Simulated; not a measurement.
# SnS2 (Berndtite-2T) (P-3m1): settings compared

Aim: see how the results for SnS2 (Berndtite-2T) move with the level of theory and the settings. Levels: PBEsol+D3(BJ), revPBE+D3(BJ)+ATM, HSE03. Tasks: single point, relaxation of the atoms, atomic charges.

Everything below comes from runs of the program. Logs are shortened: lines on timing, memory, paths and dates and some standing lists are left out, and cuts for length are marked.

## (1) The structure

Symmetry: P-3m1, No. 164, trigonal system. The conventional cell has a = 3.639 Å, b = 3.639 Å, c = 5.868 Å, α = 90.00°, β = 90.00°, γ = 120.00°. Sn (site symmetry -3m) is surrounded by 6 S at 2.56 Å. Around S (site symmetry 3m) lie 3 Sn at 2.56 Å.

## (2) Single point, PBEsol+D3(BJ) (cell strained at random at fixed volume)

File run.py:

```python
import json

import ase.io
import numpy as np
from ase.calculators.calculator import CalculationFailed, Calculator
from ase.stress import full_3x3_to_voigt_6_stress
from ase.units import GPa

import dft as az

class DftCalculator(Calculator):
    implemented_properties = ["energy", "free_energy", "forces", "stress", "magmom"]

    def calculate(self, atoms, properties, system_changes):
        super().calculate(atoms, properties, system_changes)
        structure = atoms.copy()
        structure.set_constraint()
        structure.set_momenta(None)
        structure.set_masses(None)
        outcome = (
            az.Crystal.from_ase(structure)
            .calculation()
            .basis(xc_grid=2)
            .kpoints(6, 7, 4)
            .functional("pbesol", dispersion="d3bj")
            .pseudopotentials(kind="paw")
            .scf(tolerance=2e-10)
            .occupations(method="gaussian", width=0.1)
            .forces()
            .stress()
            .run(threads=2)
        )
        if not outcome.report["converged"]:
            raise CalculationFailed("SCF not converged")
        report = outcome.report
        self.results = {
            "free_energy": report["lagrangian_ev"],
            "energy": report["lagrangian_ev"],
            "forces": np.array(report["forces_ev_ang"]),
            "stress": -GPa * full_3x3_to_voigt_6_stress(report["stress_gpa"]),
            "magmom": report["magnetization_mub"],
        }

np.set_printoptions(precision=5, suppress=True, linewidth=110)
atoms = ase.io.read("POSCAR", format="vasp")
atoms.calc = DftCalculator()
print(f"free energy {atoms.get_potential_energy():.6f} eV")
print("forces (eV/A)", atoms.get_forces(), sep="\n")
print("stress (GPa, Voigt, tension positive)", atoms.get_stress() / GPa, sep="\n")
print(f"moment {atoms.get_magnetic_moment():.4f} muB")
```

File POSCAR:

```
SnS2
1.0
    3.6614510000      0.1046300000     -0.0062700000
   -1.7401130000      3.0822020000      0.0385950000
   -0.0101100000      0.0660260000      5.8691730000
Sn S
1 2
Direct
    0.0000000000      0.0000000000      0.0000000000
    0.6666666667      0.3333333333      0.7500000000
    0.3333333333      0.6666666667      0.2500000000
```

Potentials or basis: built-in PAW.

Command:

```sh
> python run.py
```

Log:

```text
DeckWarning: basis.ecutwfc = 420 eV, auto-derived from the records' recommended cutoffs: set by Sn (normal level)
PlacementWarning: RAYON_NUM_THREADS=2 ignored (pool sized by the plan → 2); use plan(threads=…)
free energy -7721.644419 eV
forces (eV/A)
[[ 0.       0.       0.     ]
 [-0.07983  0.15015 -0.12336]
 [ 0.07983 -0.15015  0.12336]]
stress (GPa, Voigt, tension positive)
[ 1.24304  0.1646   0.87909  1.06083 -0.50943  2.91358]
moment 0.0000 muB
```

engine_input.yaml:

```text
crystal:
  lattice:
    - [3.661451, 0.10463, -0.00627]
    - [-1.740113, 3.082202, 0.038595]
    - [-0.01011, 0.066026, 5.869173]
  atoms:
    - { symbol: Sn, position: [0.0, 0.0, 0.0] }
    - { symbol: S, position: [0.6666666667, 0.3333333333, 0.7499999999999999] }
    - { symbol: S, position: [0.3333333333, 0.6666666667, 0.25] }
basis:
  xc_grid: 2
kpoints:
  mp_grid:
    grid: [6, 7, 4]
hamiltonian:
  xc: pbesol
  dispersion: d3bj
  pseudopotentials:
    kind: paw
scf:
  convergence:
    dr2_threshold: 2.0e-10
  occupations:
    method: gaussian
    width: 0.1
output:
  forces: true
  stress: true
```

Wall time 3.1 s (2 threads of Arm Neoverse V2, shared host); peak memory 0.49 GiB.

What came out:

```
Free energy            : -7721.6444 eV
Pressure               : -0.8 GPa
Largest force          : 0.210 eV/Å
Band gap on the k mesh : 1.25 eV
```

Forces on the atoms (eV/Å):
```
Sn   0.000  0.000  0.000
S   -0.080  0.150 -0.123
S    0.080 -0.150  0.123
```

Stress tensor (GPa, compression positive):
```
-1.24 -2.91  0.51
-2.91 -0.16 -1.06
 0.51 -1.06 -0.88
```

Caveat: odd divisions of the mesh miss points on the zone boundary, where band edges often lie, so the gap on the mesh can be too wide; spin-orbit coupling is left out, which moves the levels of the heavy elements. A k mesh can miss the band edges.

## (3) Single point, PBEsol+D3(BJ) (cell strained at random at fixed volume)

File input.yaml:

```yaml
crystal:
  lattice:
    - [3.661451, 0.10463, -0.00627]
    - [-1.740113, 3.082202, 0.038595]
    - [-0.01011, 0.066026, 5.869173]
  atoms:
    - { symbol: Sn, position: [0.0, 0.0, 0.0] }
    - { symbol: S, position: [0.6666666667, 0.3333333333, 0.75] }
    - { symbol: S, position: [0.3333333333, 0.6666666667, 0.25] }
hamiltonian:
  xc: pbesol
  pseudopotentials: { kind: paw }
  dispersion: d3bj
kpoints:
  mp_grid: { grid: [6, 7, 4] }
scf:
  occupations: { method: gaussian, width: 0.1 }
output:
  forces: true
  stress: true
  eigenvalues: true
```

Potentials or basis: built-in PAW.

Command:

```sh
> dft run input.yaml --threads 2 --pin off --max-ram 5120MiB --backend cpu --events-out ev --progress --plain --runs-dir out
```

Log:

```text
Warning: RAYON_NUM_THREADS=2 ignored (pool sized by the plan → 2); use --threads N
Engine: dft, aarch64-unknown-linux-gnu
Pseudopotentials: kind: paw
Pseudopotential: Sn, paw, valence charge 14, recommended cutoff 420 eV (normal), Sn.paw
Pseudopotential: S, paw, valence charge 6, recommended cutoff 420 eV (normal), S.paw
Functional definition: PBEsol
  exchange = pbesol_x
  correlation = pbesol_c
Crystal: 3 atoms, lattice volume = 67.295 Å³
Basis set: ecut = 420 eV, 1323 PW (Γ), exchange–correlation on 50×48×80 points (8 copies of the dense FFT grid, shifted against one another)
Bands: 17, of which v1, the nominal top of the filled ones, is band 13 counted from 1 (12 counted from 0)
Symmetry: 2 space group operations
[... 35 lines left out ...]
  E_paw        = -5239.584068  (= ΣΔE_a)
  E_vpaw       = -374.159208  (= ΣTr[D̂ρ^β])
  E_aug_tail   = 0.000003  (compensation charges beyond the density's cutoff)
  E_ewald      = -1599.177347
  E_disp       = -0.861813  (pairwise vdW)
  E_core_change = 0.408738  (= ΣΔE_core)
  E_smearing   = -0.000000  (= −TS)
  E_closure    = 0.000000  (closes the sum)
  Σ components = -7721.644419   (vs F -7721.644419, Δ=0.00e0)
--- Forces (eV/Å), atoms counted from 1 ---
  atom   1  Sn     0.00000000     0.00000000     0.00000000
  atom   2  S     -0.07982407     0.15015327    -0.12336193
  atom   3  S      0.07982407    -0.15015327     0.12336193
  max |Σ_I F_I| component: 0.00e0 eV/Å
--- Stress (GPa, compression-positive) ---
       -1.243149      -2.913606       0.509422
       -2.913606      -0.164689      -1.060833
        0.509422      -1.060833      -0.879440
  P = ⅓ Tr σ = -0.7624 GPa (-7.624 kbar)
--- Band table (eV; the first three rows and the last of 86) ---
  k-point 0: bands = ["-14.3424", "-14.3141", "-14.2763", "-14.2563", "-14.2436", "-7.3366", "-5.2136", "0.8407", "5.7089", "6.0297", "6.0843", "6.3584", "6.6108", "8.4478", "9.9710", "11.6523", "12.3614"]
  k-point 1: bands = ["-14.3424", "-14.3141", "-14.2762", "-14.2563", "-14.2436", "-7.2562", "-5.4019", "1.3199", "5.4079", "5.7961", "6.0483", "6.1214", "6.4334", "9.1667", "10.0047", "11.5286", "12.2227"]
  k-point 2: bands = ["-14.3424", "-14.3141", "-14.2761", "-14.2563", "-14.2436", "-7.1613", "-5.5968", "1.9643", "4.5293", "5.6877", "6.0119", "6.1799", "6.4943", "9.6417", "10.0296", "11.4131", "12.0965"]
  k-point 85: bands = ["-14.4110", "-14.2973", "-14.2917", "-14.2151", "-14.2072", "-5.2815", "-4.5178", "-0.4985", "2.0296", "3.5870", "4.2320", "5.5139", "6.0279", "7.9802", "11.0425", "12.6308", "12.8530"]
```

It took 2.2 s on 2 threads of Arm Neoverse V2, shared host; peak memory 0.37 GiB.

What came out:

| Quantity | Value |
| --- | --- |
| Free energy | -7721.6444 eV |
| Pressure | -0.8 GPa |
| Largest force | 0.210 eV/Å |
| Band gap on the k mesh | 1.25 eV, indirect (least direct gap 1.83 eV) |

Forces in eV/Å, atoms in the order of the input:
```
Sn   0.000  0.000  0.000
S   -0.080  0.150 -0.123
S    0.080 -0.150  0.123
```

Caveat: odd divisions of the mesh miss points on the zone boundary, where band edges often lie, so the gap on the mesh can be too wide; spin-orbit coupling is left out, which moves the levels of the heavy elements; the PAW data sets come from PBE, with cores solved anew for the run's functional, which leaves a small shift of forces and pressure. A k mesh can miss the band edges.

[end of part 1 of 2]
